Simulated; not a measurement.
OsSi: changing the functional

The cell as given:

The structure is cubic, space group Pm-3m (No. 221). Conventional cell: a = 2.938 Å, b = 2.938 Å, c = 2.938 Å, α = 90.00°, β = 90.00°, γ = 90.00°. Os (site symmetry m-3m) is surrounded by 8 Si at 2.54 Å. Si (site symmetry m-3m) is surrounded by 8 Os at 2.54 Å.

The cell comes from a database or a generator and needn't be the stable form of this composition.

Kept alike: task relaxation of cell and atoms; k mesh 9 × 9 × 9; occupations fermi-dirac, width 0.05 eV; no spin polarisation. Program: an electronic-structure code, all-electron LAPW, scalar-relativistic. The mesh is that of the run's cell of 2 atoms. No spin-orbit coupling.

| functional | volume (Å³/atom) |
| --- | --- |
| BLYP | 13.546 |
| LDA | 12.444 |
| PBEsol | 12.637 |

The relaxations keep at least the cell's symmetry (Pm-3m). Relaxations stop with a little pressure left, so the last digits of a volume or edge aren't settled.

The volume runs from 12.444 (LDA) to 13.546 Å³/atom (BLYP).

Wall time of the runs with 2 atoms in the input: PBEsol cell relaxation, 8.2 s; LDA cell relaxation, 10 s; BLYP cell relaxation, 11 s. They ran on one thread of AMD EPYC 9B45 (Zen 5). This isn't a like-for-like benchmark. The hosts were shared with other jobs. The program was a development build.
